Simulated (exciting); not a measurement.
HgS: equation of state with PBE

HgS:

```xyz
2
Lattice="0.0000 2.9259 2.9259 2.9259 0.0000 2.9259 2.9259 2.9259 0.0000" Properties=species:S:1:pos:R:3 pbc="T T T"
Hg    0.0000    0.0000    0.0000
S     4.3888    4.3888    4.3888
```

Measurements of this composition are mostly on another form, of space group No. 152.

| Property | Result |
| --- | --- |
| Program | exciting (release sodium) |
| Task | equation of state |
| Functional | PBE |
| Potentials or basis | all-electron LAPW+lo, shipped species files, valence relativity iora* |
| rgkmax | 7.5 |
| k mesh | 8 × 8 × 8 |
| Occupations | fermi-dirac, width 0.05 eV |
| Spin | no spin polarisation |

The equilibrium volume is outside the volumes run.

Energy against volume, from the lowest point:
```csv
volume (Å³/atom),energy (meV/atom)
23.544,84.63
24.045,58.95
24.546,38.50
25.047,22.90
25.548,11.27
26.049,4.10
26.550,0.00
```

Caveat: the minimum lies near or beyond the end of the volumes run. Spin-orbit coupling is left out, which matters for the levels of Hg.
